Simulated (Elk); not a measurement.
# NbP (I4_1md) in Elk: runs at scaled volumes

Single points of NbP at other volumes, in PBEsol.

Everything below comes from runs of Elk 11.2.3 (patched build). Logs are shortened: lines on timing, memory, paths and dates and some standing lists are left out, and cuts for length are marked.

### 1 The cell of the first run

The structure is tetragonal, space group I4_1md (No. 109). Conventional cell: a = 3.281 Å, b = 3.281 Å, c = 11.246 Å, α = 90.00°, β = 90.00°, γ = 90.00°. Around Nb (site symmetry 2mm) lie 6 P at 2.49 to 2.50 Å. P (site symmetry 2mm) has 6 Nb at 2.49 to 2.50 Å as nearest neighbours.

The cell is a database's computed one.

### 2 Equation of state, PBEsol, 15.14 Å³/atom (volume scaled by 0.94)

Contents of elk.in:

```
tasks
  0

xctype
  22

rgkmax
  10.0

gmaxvr
  20.0

lmaxapw
  10

lmaxo
  10

nrmtscf
  1.5

nxlo
  2

lorbcnd
  .true.

nempty
  8

epspot
  1e-06

epsengy
  1e-05

maxscl
  120

stype
  3

swidth
  0.001837466

tforce
  .true.

sppath
  './'

avec
  -3.10053327958 3.10053327958 10.62579815560
  3.10053327958 -3.10053327958 10.62579815560
  3.10053327958 3.10053327958 -10.62579815560

atoms
  2
  'Nb.in'
  2
  0.2498808000 0.7498808000 0.5000000000   0.000 0.000 0.000
  0.4998808000 0.4998808000 0.0000000000   0.000 0.000 0.000
  'P.in'
  2
  0.8327477700 0.3327477700 0.5000000000   0.000 0.000 0.000
  0.0827477700 0.0827477700 0.0000000000   0.000 0.000 0.000

ngridk
  11 11 11
```

Contents of Nb.in:

```
 'Nb'                                       : spsymb
 'niobium'                                  : spname
  -41.0000                                  : spzn
   169357.9704                              : spmass
  0.312348E-06    2.4400    48.5558    600    : rminsp, rmt, rmaxsp, nrmt
  15                                        : nstsp
   1   0   1   2.00000  T                   : nsp, lsp, ksp, occsp, spcore
   2   0   1   2.00000  T
   2   1   1   2.00000  T
   2   1   2   4.00000  T
   3   0   1   2.00000  T
   3   1   1   2.00000  T
   3   1   2   4.00000  T
   3   2   2   4.00000  T
   3   2   3   6.00000  T
   4   0   1   2.00000  F
   4   1   1   2.00000  F
   4   1   2   4.00000  F
   4   2   2   3.00000  F
   4   2   3   1.00000  F
   5   0   1   1.00000  F
   1                                        : apword
    0.1500   0  F                           : apwe0, apwdm, apwve
   0                                        : nlx
   6                                        : nlorb
   0   2                                    : lorbl, lorbord
    0.1500   0  F                           : lorbe0, lorbdm, lorbve
    0.1500   1  F
   1   2                                    : lorbl, lorbord
    0.1500   0  F                           : lorbe0, lorbdm, lorbve
    0.1500   1  F
   2   2                                    : lorbl, lorbord
    0.1500   0  F                           : lorbe0, lorbdm, lorbve
    0.1500   1  F
   0   2                                    : lorbl, lorbord
    0.1500   0  F                           : lorbe0, lorbdm, lorbve
   -2.1446   0  T
   1   2                                    : lorbl, lorbord
    0.1500   0  F                           : lorbe0, lorbdm, lorbve
   -1.2440   0  T
   2   2                                    : lorbl, lorbord
    0.1500   0  F                           : lorbe0, lorbdm, lorbve
   -0.1141   0  T
```

Contents of P.in:

```
 'P'                                        : spsymb
 'phosphorus'                               : spname
  -15.0000                                  : spzn
   56461.71230                              : spmass
  0.516398E-06    2.0600    39.7177    400    : rminsp, rmt, rmaxsp, nrmt
   7                                        : nstsp
   1   0   1   2.00000  T                   : nsp, lsp, ksp, occsp, spcore
   2   0   1   2.00000  T
   2   1   1   2.00000  T
   2   1   2   4.00000  T
   3   0   1   2.00000  F
   3   1   1   1.00000  F
   3   1   2   2.00000  F
   1                                        : apword
    0.1500   0  F                           : apwe0, apwdm, apwve
   0                                        : nlx
  4    : nlorb
   0   2                                    : lorbl, lorbord
    0.1500   0  F                           : lorbe0, lorbdm, lorbve
    0.1500   1  F
   1   2                                    : lorbl, lorbord
    0.1500   0  F                           : lorbe0, lorbdm, lorbve
    0.1500   1  F
   0   2                                    : lorbl, lorbord
    0.1500   0  F                           : lorbe0, lorbdm, lorbve
   -0.5151   0  T
   2   2
    0.3000   0  F
    0.3000   1  F
```

Potentials or basis: APW+lo converged.

The run is started by

```sh
$ OMP_NUM_THREADS=8 elk
```

INFO.OUT:

```text
┌─────────────────────────┐
│ Elk code version 11.2.3 │
└─────────────────────────┘

All units are atomic (Hartree, Bohr, etc.)

┌─────────────────────────────────────────────────┐
│ Ground-state run starting from atomic densities │
└─────────────────────────────────────────────────┘

Lattice vectors :
  -3.100533280       3.100533280       10.62579816
   3.100533280      -3.100533280       10.62579816
   3.100533280       3.100533280      -10.62579816

Reciprocal lattice vectors :
 -0.3419462738E-16   1.013242681      0.2956570987
   1.013242681     -0.3419462738E-16  0.2956570987
   1.013242681       1.013242681     -0.1342208326E-16

Unit cell volume      :    408.5962229
Brillouin zone volume :   0.6070790662

Muffin-tin inner radius fraction :   0.1000000000E-01

Nuclei treated as point charges

Species : 1 (Nb)
 parameters loaded from : Nb.in
 name : niobium
 nuclear charge    :   -41.00000000
 electronic charge :    41.00000000
 atomic mass :    169357.9704
 muffin-tin radius :    2.440000000
 number of radial points in muffin-tin :    897
 inner part over the whole radius :   0.9910816186E-02
 number on inner part of muffin-tin    :    643
 approximate nuclear radius :   0.8268951942E-04
 number of mesh points to nuclear radius :    330
 atomic positions (lattice), magnetic fields (Cartesian) :
  1 :   0.00000000  0.00000000  0.00000000    0.00000000  0.00000000  0.00000000
  2 :   0.25000000  0.75000000  0.50000000    0.00000000  0.00000000  0.00000000

Species : 2 (P)
 parameters loaded from : P.in
 name : phosphorus
 nuclear charge    :   -15.00000000
 electronic charge :    15.00000000
 atomic mass :    56461.71230
 muffin-tin radius :    2.060000000
 number of radial points in muffin-tin :    597
 inner part over the whole radius :   0.9971166178E-02
 number on inner part of muffin-tin    :    421
 approximate nuclear radius :   0.6081821256E-04
 number of mesh points to nuclear radius :    199
 atomic positions (lattice), magnetic fields (Cartesian) :
  1 :   0.58286697  0.58286697  0.00000000    0.00000000  0.00000000  0.00000000
  2 :   0.83286697  0.33286697  0.50000000    0.00000000  0.00000000  0.00000000

Total number of atoms per unit cell :    4
Total muffin-tin volume :    194.9345675
 ratio of muffin-tin to unit cell volume :   0.4770836258

Spin treatment :
 spin-unpolarised

Number of Bravais lattice symmetries :   16
Number of crystal symmetries         :    8
Crystal has no inversion symmetry
Complex Hermitian eigensolver will be used

k-point grid :     11    11    11
k-point offset :    0.000000000       0.000000000       0.000000000
k-point set is reduced with full crystal symmetry group
Total number of k-points :      231

Muffin-tin radius times maximum |G+k| :    10.00000000
 using average radius
Maximum |G+k| for APW functions       :    4.444444444
Maximum (1/2)|G+k|²                   :    9.876543210
Maximum |G| for potential and density :    20.00000000
Constant for pseudocharge density :   12
 order of it for each species :   19  19
 order of it for pair densities of each species (exact exchange by exxq0 0: 23) :   19  16
Radial integration step length :    1

G-vector grid sizes :     75    75    75
Number of G-vectors :    55219

Maximum angular momentum used for
 APW functions            :   10
 outer part of muffin-tin :   10
 inner part of muffin-tin :    2

Total nuclear charge    :   -112.0000000
Total core charge       :    76.00000000
Total valence charge    :    36.00000000
Total excess charge     :    0.000000000
Total electronic charge :    112.0000000

Effective Wigner radius, rₛ :   0.9549835819

Number of empty states         :     32
Total number of valence states :     51
Total number of core states    :     76

Conduction state local-orbitals added automatically
Third-order local-orbitals added for an l without core states : F
Total number of local-orbitals :    604

Exchange-correlation functional :     22     0     0
 PBEsol, Phys. Rev. Lett. 100, 136406 (2008)
 gradient requirement :    1
 generalised gradient approximation (GGA)

Smearing type :    3
 Fermi-Dirac
Smearing width :   0.1837466000E-02
Effective electronic temperature (K) :    580.2258717

Mixing type :    3
 Broyden mixing, J. Phys. A: Math. Gen. 17, L317 (1984)

Kohn-Sham potential initialised from atomic data

┌──────────────────────────────┐
│ Self-consistent loop started │
└──────────────────────────────┘

┌─────────────────┐
│ Loop number : 1 │
└─────────────────┘

Energies :
 Fermi                       :     0.30252807760038
 sum of occupied eigenvalues :     -4906.1097377431
 electron kinetic            :      8581.3281409718
 core electron kinetic       :      8406.7192722437
 Coulomb                     :     -16623.820143687
 Coulomb potential           :     -13124.545192764
 nuclear-nuclear             :     -1074.1104684630
 electron-nuclear            :     -17996.840238253
 Madelung                    :     -10061.547547305
 xc potential                :     -362.89268595046
 exchange                    :     -272.76899440801
 correlation                 :     -6.2308438610560
 electron entropic           :    -0.11284545600194E-03
 total energy                :     -8321.4919538299

Density of states at Fermi energy :    10.00419361
 (states/Hartree/unit cell)
[... 6 lines left out ...]
Charges :
 core                        :    76.00000000
 valence                     :    36.00000000
 interstitial                :    8.204602690
 muffin-tins (core leakage)
  species : 1 (Nb)
   atom 1                    :    38.41265657     (  0.2301550580E-05)
   atom 2                    :    38.41265657     (  0.2301550580E-05)
  species : 2 (P)
   atom 1                    :    13.48504209     (  0.7426723390E-03)
   atom 2                    :    13.48504209     (  0.7426723390E-03)
 total in muffin-tins        :    103.7953973
 total calculated charge     :    111.9985077
 total charge                :    112.0000000
 error                       :   0.1492317781E-02

┌─────────────────┐
│ Loop number : 2 │
└─────────────────┘

Energies :
 Fermi                       :     0.30345171960904
 sum of occupied eigenvalues :     -4906.1231886537
 electron kinetic            :      8581.1966826893
 core electron kinetic       :      8406.5275285593
 Coulomb                     :     -16623.981474178
 Coulomb potential           :     -13124.359232870
 nuclear-nuclear             :     -1074.1104684630
 electron-nuclear            :     -17997.355309150
 Madelung                    :     -10061.801857743
 xc potential                :     -362.96063847353
 exchange                    :     -272.77775061651
 correlation                 :     -6.2311143746347
 electron entropic           :    -0.11354663370299E-03
 total energy                :     -8321.7937700265

Density of states at Fermi energy :    10.03546991
 (states/Hartree/unit cell)
[... 6 lines left out ...]
Charges :
 core                        :    76.00000000
 valence                     :    36.00000000
 interstitial                :    8.199506945
 muffin-tins (core leakage)
  species : 1 (Nb)
   atom 1                    :    38.42516686     (  0.2293881867E-05)
   atom 2                    :    38.42516686     (  0.2293881867E-05)
  species : 2 (P)
   atom 1                    :    13.47507967     (  0.7431806221E-03)
   atom 2                    :    13.47507967     (  0.7431806221E-03)
 total in muffin-tins        :    103.8004931
 total calculated charge     :    111.9985067
 total charge                :    112.0000000
 error                       :   0.1493342411E-02

RMS change in Kohn-Sham potential (target) :   0.2686245379     (  0.1000000000E-05)
Absolute change in total energy (target)   :   0.3018161966     (  0.1000000000E-04)

[... 14 loops left out; their totals and residuals stand in TOTENERGY.OUT and RMSDVS.OUT ...]

┌──────────────────┐
│ Loop number : 17 │
└──────────────────┘

Energies :
 Fermi                       :     0.45557907432568
 sum of occupied eigenvalues :     -4893.2104955866
 electron kinetic            :      8589.0175237277
 core electron kinetic       :      8406.8474265527
 Coulomb                     :     -16629.590753436
 Coulomb potential           :     -13115.588385939
 nuclear-nuclear             :     -1074.1104684630
 electron-nuclear            :     -18017.532306165
 Madelung                    :     -10071.796560467
 xc potential                :     -366.63963337570
 exchange                    :     -273.16930850960
 correlation                 :     -6.2404341011106
 electron entropic           :    -0.19613073679725E-03
 total energy                :     -8319.9831684495

Density of states at Fermi energy :    17.04994023
 (states/Hartree/unit cell)
[... 6 lines left out ...]
Charges :
 core                        :    76.00000000
 valence                     :    36.00000000
 interstitial                :    7.885007805
 muffin-tins (core leakage)
  species : 1 (Nb)
   atom 1                    :    38.93867993     (  0.2062960515E-05)
   atom 2                    :    38.93867993     (  0.2062960515E-05)
  species : 2 (P)
   atom 1                    :    13.11881617     (  0.7309858001E-03)
   atom 2                    :    13.11881617     (  0.7309858001E-03)
 total in muffin-tins        :    104.1149922
 total calculated charge     :    111.9985305
 total charge                :    112.0000000
 error                       :   0.1469516241E-02

RMS change in Kohn-Sham potential (target) :   0.5214622528E-08 (  0.1000000000E-05)
Absolute change in total energy (target)   :   0.5848269211E-05 (  0.1000000000E-04)

Convergence targets achieved

┌──────────────────┐
│ Loop number : 18 │
└──────────────────┘

Energies :
 Fermi                       :     0.45557907733489
 sum of occupied eigenvalues :     -4893.2104951530
 electron kinetic            :      8589.0175241677
 core electron kinetic       :      8406.8474270091
 Coulomb                     :     -16629.590753450
 Coulomb potential           :     -13115.588386047
 nuclear-nuclear             :     -1074.1104684630
 electron-nuclear            :     -18017.532306088
 Madelung                    :     -10071.796560427
 xc potential                :     -366.63963327410
 exchange                    :     -273.16930850623
 correlation                 :     -6.2404341010903
 electron entropic           :    -0.19613073700799E-03
 total energy                :     -8319.9831680208

Density of states at Fermi energy :    17.04994023
 (states/Hartree/unit cell)
[... 6 lines left out ...]
Charges :
 core                        :    76.00000000
 valence                     :    36.00000000
 interstitial                :    7.885007810
 muffin-tins (core leakage)
  species : 1 (Nb)
   atom 1                    :    38.93867993     (  0.2062960579E-05)
   atom 2                    :    38.93867993     (  0.2062960579E-05)
  species : 2 (P)
   atom 1                    :    13.11881616     (  0.7309857999E-03)
   atom 2                    :    13.11881616     (  0.7309857999E-03)
 total in muffin-tins        :    104.1149922
 total calculated charge     :    111.9985305
 total charge                :    112.0000000
 error                       :   0.1469516241E-02

┌──────────────────────────────┐
│ Self-consistent loop stopped │
└──────────────────────────────┘

Warning : core states of species 2 leak from the muffin-tin :   0.7309857999E-03

Wrote STATE.OUT

Warning : forces can be off the total's slope at a low rgkmax or by a GGA

Forces :
 species :    1 (Nb)
  atom :    1
   Hellmann-Feynman          :     0.00000000   -0.00000000   -0.01540737
   IBS                       :    -0.00000000    0.00000000    0.01621174
   total force               :    -0.00000000    0.00000000    0.00080437
   total magnitude           :     0.00080437
  atom :    2
   Hellmann-Feynman          :     0.00000000   -0.00000000   -0.01540737
   IBS                       :    -0.00000000    0.00000000    0.01621174
   total force               :    -0.00000000    0.00000000    0.00080437
   total magnitude           :     0.00080437
 species :    2 (P)
  atom :    1
   Hellmann-Feynman          :     0.00000000   -0.00000000   -0.01069069
   IBS                       :    -0.00000000    0.00000000    0.00988632
   total force               :     0.00000000   -0.00000000   -0.00080437
   total magnitude           :     0.00080437
  atom :    2
   Hellmann-Feynman          :     0.00000000   -0.00000000   -0.01069069
   IBS                       :    -0.00000000    0.00000000    0.00988632
   total force               :     0.00000000   -0.00000000   -0.00080437
   total magnitude           :     0.00080437
```

Wall time 15 min (8 threads of Intel Xeon Platinum 8259CL at 2.50GHz (Skylake/Cascade Lake), shared host); peak memory 1.5 GiB.

Results:

| Item | Value |
| --- | --- |
| Free energy | -226398.2755 eV |
| Largest force | 0.041 eV/Å |
| Band gap on the k mesh | none (metal or under the smearing width) |
| Density of states at the Fermi level | 0.63 states/eV per cell |

Caveat: forces at this basis size can be off by some per cent; some core charge leaks from the spheres.

[end of part 1 of 2]
